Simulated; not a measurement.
The system is K.

```
CELL_PARAMETERS angstrom
4.76240 0.00000 0.00000
-2.38120 4.12436 0.00000
0.00000 0.00000 7.82997
ATOMIC_POSITIONS crystal
K 0.66667 0.33333 0.75000
K 0.33333 0.66667 0.25000
```

This isn't the form of K at room conditions, which is bcc.

```yaml
Program: an electronic-structure code
Task: single point
Functional: PBE
Potentials_or_basis: built-in PAW
Cutoff: "420 eV (not typed: the program's choice for these potentials)"
k_mesh: 7 × 7 × 4
Occupations: fermi-dirac, width 0.05 eV
Spin: no spin polarisation
```

On this cell: pressure -0.1 GPa; largest force under 0.003 eV/Å; band gap on the k mesh none (metal or under the smearing width).

The same run follows on a disturbed copy (atoms moved at random, drawn with an rms of 0.05 Å):

```
CELL_PARAMETERS angstrom
4.76240 0.00000 0.00000
-2.38120 4.12436 0.00000
0.00000 0.00000 7.82997
ATOMIC_POSITIONS crystal
K 0.65924 0.33568 0.75312
K 0.32471 0.66109 0.24725
```

**Question.** What does the disturbed cell give?

**Answer.** The energy (extrapolated to zero smearing) moves by +0.2 meV/atom; pressure -0.1 GPa; largest force 0.017 eV/Å; band gap on the k mesh none (metal or under the smearing width).

Forces in eV/Å, atoms in the order of the input:
```
K    0.001 -0.002 -0.017
K   -0.001  0.002  0.017
```

Of two timed runs behind this (PBE single point; inputs of 2 atoms), the shorter needed 1.1 s of wall time and the longer 4 s, on 2 threads of Arm Neoverse V2. Launch command: `dft run input.yaml --threads 2 --pin off --max-ram 5120MiB --backend cpu --events-out ev --progress --plain --runs-dir out`. The hosts were shared, so the times are rough. The program was a development build.
